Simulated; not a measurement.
Simulated. Plane-wave DFT: an element X is put into a periodic supercell of the crystal below and the atoms relax. X is one of the candidates, and is told by the neutral defect's formation energy over the elements (uncorrected), its moments where the run had spin, and its relaxed neighbours, eight at most.

```
cell
1.0
    -3.3225    3.3225    3.0075
     3.3225   -3.3225    3.0075
     3.3225    3.3225   -3.0075
Hf Si O
2 2 8
Direct
  0.0000 0.0000 0.0000
  0.7500 0.2500 0.5000
  0.2500 0.7500 0.5000
  0.5000 0.5000 0.0000
  0.1347 0.3189 0.8158
  0.0689 0.7531 0.6842
  0.0689 0.3847 0.3158
  0.5031 0.3189 0.1842
  0.6811 0.4969 0.8158
  0.6153 0.9311 0.6842
  0.2469 0.9311 0.3158
  0.6811 0.8653 0.1842
```

| quantity | value |
| --- | --- |
| host atoms in supercell | 36 |
| functional | PBE |
| wave cutoff | 420 eV |
| k mesh | 2, 2, 2 |
| k shift | 0, 0, 0 mesh steps |
| gaussian smearing | 0.02 eV |
| start displacement | 0 angstrom |
| electrons started on | no chosen atoms |
| candidate elements | Cl, Ti, Br, Y, Nb, Ba |
| found formation energy | 3.877 eV |
| found moment change of cell | 1 muB |
| found absolute moment of cell | 1.1 muB |
| found largest move from host sites | 0.044 angstrom |
| found added atom moment | 0.55 muB |

```json
{"supercell vector": "A", "supercell times a (host cell vectors)": "0", "supercell times b (host cell vectors)": "-1", "supercell times c (host cell vectors)": "-1"}
{"supercell vector": "B", "supercell times a (host cell vectors)": "1", "supercell times b (host cell vectors)": "0", "supercell times c (host cell vectors)": "1"}
{"supercell vector": "C", "supercell times a (host cell vectors)": "-2", "supercell times b (host cell vectors)": "-1", "supercell times c (host cell vectors)": "0"}
```

```csv
change element,change kind,change place a (host cell vectors),change place b (host cell vectors),change place c (host cell vectors)
X,on Hf,0,0,0
```

| found neighbour element | found neighbour distance (angstrom) |
| --- | --- |
| O | 2.146 |
| O | 2.146 |
| O | 2.146 |
| O | 2.146 |
| O | 2.232 |
| O | 2.232 |
| O | 2.232 |
| O | 2.232 |

**Question.** Which element is X?

**Answer.** Nb.

Caveats: the atoms kept the symmetry of the start, so a distorted state could lie lower; the supercell is small.

Cost: 6 timed runs behind this took 2.9 to 79 s of wall time each (median 9.7 s), on 8 threads of Arm Neoverse V2. Among them: PBE single point (36 atoms), 2.9 s; PBE cell relaxation (2 runs, 12 atoms), 5.6 to 11 s each; PBE relaxation (36 atoms), 38 s; PBE phonon run, 79 s. Launch command: `dft run input.yaml --threads 8 --pin off --max-ram 16384MiB --backend cpu --events-out ev --progress --plain --runs-dir out`. This isn't a like-for-like benchmark. The machines were shared, so the times are rough. The program was a development build.
